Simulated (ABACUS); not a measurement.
# RbAu (Pm-3m) in ABACUS: single point with PBEsol

Aim: the single point of RbAu with PBEsol.

Program: ABACUS 3.10.1. These are calculated values, not measurements. Logs are shortened: lines on timing, memory, paths and dates and some standing lists are left out, and cuts for length are marked.

**1. The crystal as given**

Symmetry: Pm-3m, No. 221, cubic system. Conventional cell: a = 4.098 Å, b = 4.098 Å, c = 4.098 Å, α = 90.00°, β = 90.00°, γ = 90.00°. Au (site symmetry m-3m) is surrounded by 8 Rb at 3.55 Å. Around Rb (site symmetry m-3m) lie 8 Au at 3.55 Å.

**2. Single point, PBEsol**

Input file run_abacus.py:

```python
"""ABACUS run from a structure file: ASE reads it, the script writes STRU, KPT and INPUT."""
import re
import subprocess
import spglib
from ase import Atoms
from ase.io import read
from ase.units import Bohr

atoms = read("RbAu.cif")
cell, frac, numbers = spglib.standardize_cell((atoms.cell[:], atoms.get_scaled_positions(), atoms.numbers), to_primitive=True, symprec=1e-4)
atoms = Atoms(numbers=numbers, cell=cell, scaled_positions=frac, pbc=True)  # the primitive cell
atoms = atoms[(-atoms.numbers).argsort(kind="stable")]  # ABACUS lists atoms element by element
pseudo = {'Au': 'Au.upf', 'Rb': 'Rb.upf'}
orbital = {}
magmoms = None
kmesh = [6, 6, 6]
params = {
    'suffix': 'RbAu',
    'calculation': 'scf',
    'basis_type': 'pw',
    'pseudo_dir': './',
    'symmetry': 1,
    'dft_functional': 'pbesol',
    'ecutwfc': 76,
    'pseudo_rcut': 7,
    'nspin': 1,
    'nbands': 24,
    'ks_solver': 'dav',
    'smearing_method': 'fd',
    'smearing_sigma': 0.00367493,
    'scf_thr': 1e-08,
    'scf_nmax': 100,
    'mixing_type': 'broyden',
    'mixing_beta': 0.7,
    'cal_force': 1,
    'cal_stress': 1,
    'out_chg': 1,
    'kpar': 4,
}

symbols = atoms.get_chemical_symbols()
elements = list(dict.fromkeys(symbols))
lines = ["ATOMIC_SPECIES"] + [f"{e} {atoms.get_masses()[symbols.index(e)]:.4f} {pseudo[e]}" for e in elements]
if orbital:
    lines += ["", "NUMERICAL_ORBITAL"] + [orbital[e] for e in elements]
lines += ["", "LATTICE_CONSTANT", f"{1 / Bohr:.10f}", "", "LATTICE_VECTORS"]
lines += [" ".join(f"{x:.10f}" for x in v) for v in atoms.cell]
lines += ["", "ATOMIC_POSITIONS", "Direct"]
for e in elements:
    lines += ["", e, "0.0", str(symbols.count(e))]
    for i, p in enumerate(atoms.get_scaled_positions(wrap=False)):
        if symbols[i] == e:
            mag = "" if magmoms is None else " mag " + " ".join(str(x) for x in (magmoms[i] if isinstance(magmoms[i], list) else [magmoms[i]]))
            lines.append(" ".join(f"{x:.10f}" for x in p) + " 1 1 1" + mag)
open("STRU", "w").write("\n".join(lines) + "\n")
open("KPT", "w").write("K_POINTS\n0\nGamma\n%d %d %d 0 0 0\n" % tuple(kmesh))
open("INPUT", "w").write("INPUT_PARAMETERS\n" + "".join(f"{k:<20s}{v}\n" for k, v in params.items()))

done = subprocess.run(['mpirun', '-np', '4', 'abacus'])
if done.returncode:
    raise SystemExit(done.returncode)
log = open("OUT.RbAu/running_scf.log").read()
print("final energy (eV):", re.findall(r"FINAL_ETOT_IS (\S+)", log))
```

Input file RbAu.cif:

```cif
data_RbAu
_cell_length_a 4.09800000
_cell_length_b 4.09800000
_cell_length_c 4.09800000
_cell_angle_alpha 90.00000000
_cell_angle_beta 90.00000000
_cell_angle_gamma 90.00000000
_space_group_name_H-M_alt 'Pm-3m'
_space_group_name_Hall '-P 4 2 3'
_space_group_IT_number 221
loop_
_space_group_symop_operation_xyz
'x,y,z'
'-x,-y,-z'
'-y,x,z'
'y,-x,-z'
'-x,-y,z'
'x,y,-z'
'y,-x,z'
'-y,x,-z'
'x,-y,-z'
'-x,y,z'
'-y,-x,-z'
'y,x,z'
'-x,y,-z'
'x,-y,z'
'y,x,-z'
'-y,-x,z'
'z,x,y'
'-z,-x,-y'
'z,-y,x'
'-z,y,-x'
'z,-x,-y'
'-z,x,y'
'z,y,-x'
'-z,-y,x'
'-z,x,-y'
'z,-x,y'
'-z,-y,-x'
'z,y,x'
'-z,-x,y'
'z,x,-y'
'-z,y,x'
'z,-y,-x'
'y,z,x'
'-y,-z,-x'
'x,z,-y'
'-x,-z,y'
'-y,z,-x'
'y,-z,x'
'-x,z,y'
'x,-z,-y'
'-y,-z,x'
'y,z,-x'
'-x,-z,-y'
'x,z,y'
'y,-z,-x'
'-y,z,x'
'x,-z,y'
'-x,z,-y'
loop_
_atom_site_label
_atom_site_type_symbol
_atom_site_symmetry_multiplicity
_atom_site_Wyckoff_symbol
_atom_site_fract_x
_atom_site_fract_y
_atom_site_fract_z
_atom_site_occupancy
Au1 Au 1 a 0.0000000000 0.0000000000 0.0000000000 1
Rb1 Rb 1 b 0.5000000000 0.5000000000 0.5000000000 1
```

Potentials or basis: unnamed-code NC PBE, plane waves.

Launch:

```bash
OMP_NUM_THREADS=1 python run_abacus.py > log
```

running log:

```text
[... set-up lines left out ...]
 PW ALGORITHM --------------- ION=   1  ELEC=   1--------------------------------

 Notice: Threshold on eigenvalues was too large.
 hsover_error=0.28 > DRHO=0.0506311
 Origin diag ethr = 0.01
 New diag ethr = 0.000180825

 Density error is 0.0541891052503
                          Error Threshold = 0.000180825462602
----------------------------------------------------------
     Energy           Rydberg                 eV
----------------------------------------------------------
 E_KohnSham     -349.5025241848      -4755.2257942956
 E_Harris       -351.2571466047      -4779.0986570448
 E_Fermi        0.5253953659         7.1483706790
----------------------------------------------------------

 PW ALGORITHM --------------- ION=   1  ELEC=   2--------------------------------

 Density error is 0.0082066257284
                          Error Threshold = 0.000193532518751
----------------------------------------------------------
     Energy           Rydberg                 eV
----------------------------------------------------------
 E_KohnSham     -349.5096729620      -4755.3230583998
 E_Harris       -348.2081527349      -4737.6149672484
 E_Fermi        0.5278051471         7.1811574338
----------------------------------------------------------

 PW ALGORITHM --------------- ION=   1  ELEC=   3--------------------------------

 Density error is 0.00231601771574
                          Error Threshold = 2.93093776014e-05
----------------------------------------------------------
     Energy           Rydberg                 eV
----------------------------------------------------------
 E_KohnSham     -349.5117051738      -4755.3507080591
 E_Harris       -350.1699275005      -4764.3062822538
 E_Fermi        0.5357968203         7.2898897258
----------------------------------------------------------

 PW ALGORITHM --------------- ION=   1  ELEC=   4--------------------------------

 Density error is 9.26243375943e-05
                          Error Threshold = 8.27149184192e-06
----------------------------------------------------------
     Energy           Rydberg                 eV
----------------------------------------------------------
 E_KohnSham     -349.5120696666      -4755.3556672386
 E_Harris       -349.4716493407      -4754.8057204911
 E_Fermi        0.5347492674         7.2756370376
----------------------------------------------------------

 PW ALGORITHM --------------- ION=   1  ELEC=   5--------------------------------

 Density error is 9.4780580632e-07
                          Error Threshold = 3.30801205694e-07
----------------------------------------------------------
     Energy           Rydberg                 eV
----------------------------------------------------------
 E_KohnSham     -349.5120800786      -4755.3558089018
 E_Harris       -349.5160884877      -4755.4103461050
 E_Fermi        0.5354562415         7.2852559142
----------------------------------------------------------

 PW ALGORITHM --------------- ION=   1  ELEC=   6--------------------------------

 Density error is 1.79326618851e-08
                          Error Threshold = 3.38502073686e-09
----------------------------------------------------------
     Energy           Rydberg                 eV
----------------------------------------------------------
 E_KohnSham     -349.5120804222      -4755.3558135765
 E_Harris       -349.5111492492      -4755.3431443179
 E_Fermi        0.5353951366         7.2844245389
----------------------------------------------------------

 PW ALGORITHM --------------- ION=   1  ELEC=   7--------------------------------

 Density error is 1.91125246254e-09
                          Error Threshold = 6.40452210183e-11
----------------------------------------------------------
     Energy           Rydberg                 eV
----------------------------------------------------------
 E_KohnSham     -349.5120804256      -4755.3558136227
 E_KS(sigma->0) -349.5120539283      -4755.3554531080
 E_Harris       -349.5117697264      -4755.3515863431
 E_band         -35.9011990696       -488.4608723788
 E_one_elec     -185.1993866708      -2519.7669248282
 E_Hartree      98.4386354441        1339.3263453845
 E_xc           -65.3948308073       -889.7423187253
 E_Ewald        -197.3564453969      -2685.1721944243
 E_entropy(-TS) -0.0000529947        -0.0007210294
 E_descf        0.0000000000         0.0000000000
 E_exx          0.0000000000         0.0000000000
 E_Fermi        0.5354079038         7.2845982454
----------------------------------------------------------

 charge density convergence is achieved
 final etot is -4755.3558136 eV
 EFERMI = 7.2845982454 eV

 STATE ENERGY(eV) AND OCCUPATIONS    NSPIN == 1
 1/5 kpoint (Cartesian) = 0.0000 0.0000 0.0000 (5185 pws)
       1       -96.7111     0.00925926
       2       -48.1314     0.00925926
       3       -48.1314     0.00925926
       4       -48.1314     0.00925926
       5       -19.6528     0.00925926
       6       -3.66043     0.00925926
[... 16 lines left out ...]
      23        16.0901    3.04082e-79
      24        20.3292        0.00000

 2/5 kpoint (Cartesian) = 0.040670 0.0000 0.0000 (5185 pws)
       1       -96.7111      0.0555556
       2       -48.1316      0.0555556
       3       -48.1314      0.0555556
       4       -48.1314      0.0555556
       5       -19.6471      0.0555556
       6       -3.78093      0.0555556
[... 16 lines left out ...]
      23        17.4029        0.00000
      24        18.8269        0.00000

 3/5 kpoint (Cartesian) = 0.081340 0.0000 0.0000 (5186 pws)
       1       -96.7111      0.0555556
       2       -48.1320      0.0555556
       3       -48.1313      0.0555556
       4       -48.1313      0.0555556
       5       -19.6355      0.0555556
       6       -4.00606      0.0555556
[... 16 lines left out ...]
      23        17.9357        0.00000
      24        18.4732        0.00000

 4/5 kpoint (Cartesian) = 0.12201 0.0000 0.0000 (5230 pws)
       1       -96.7111      0.0277778
       2       -48.1322      0.0277778
       3       -48.1313      0.0277778
       4       -48.1313      0.0277778
       5       -19.6297      0.0277778
       6       -4.11185      0.0277778
[... 16 lines left out ...]
      23        19.2789        0.00000
      24        19.4851        0.00000

 5/5 kpoint (Cartesian) = 0.040670 0.040670 0.0000 (5211 pws)
       1       -96.7111       0.111111
       2       -48.1316       0.111111
       3       -48.1316       0.111111
       4       -48.1313       0.111111
       5       -19.6415       0.111111
       6       -3.78678       0.111111
[... 16 lines left out ...]
      23        19.0170        0.00000
      24        19.3393        0.00000

------------------------------------------------------------------------------------------
 TOTAL-FORCE (eV/Angstrom)
------------------------------------------------------------------------------------------
                       Au1         0.0000000000         0.0000000000         0.0000000000
                       Rb1         0.0000000000         0.0000000000         0.0000000000
------------------------------------------------------------------------------------------

----------------------------------------------------------------
 TOTAL-STRESS (KBAR)
----------------------------------------------------------------
        -7.6006063661        -0.0000000000         0.0000000000
        -0.0000000000        -7.6006063661        -0.0000000000
         0.0000000000        -0.0000000000        -7.6006063661
----------------------------------------------------------------
 TOTAL-PRESSURE: -7.600606 KBAR

 --------------------------------------------
 !FINAL_ETOT_IS -4755.3558136227102295 eV
 --------------------------------------------
```

It took 18 s on 4 MPI ranks of Intel Xeon Platinum 8488C (Sapphire Rapids), shared host; peak memory 0.48 GiB.

What came out:

```yaml
Free_energy: -4755.3558 eV
Pressure: -0.8 GPa
Band_gap_on_the_k_mesh: 0.16 eV, indirect (least direct gap 1.58 eV)
```

Caveat: the potentials were made for another functional, which shifts forces and pressure; spin-orbit coupling is left out, which moves the levels of the heavy elements. PBEsol gaps usually lie below the measured ones, often by a third to a half.
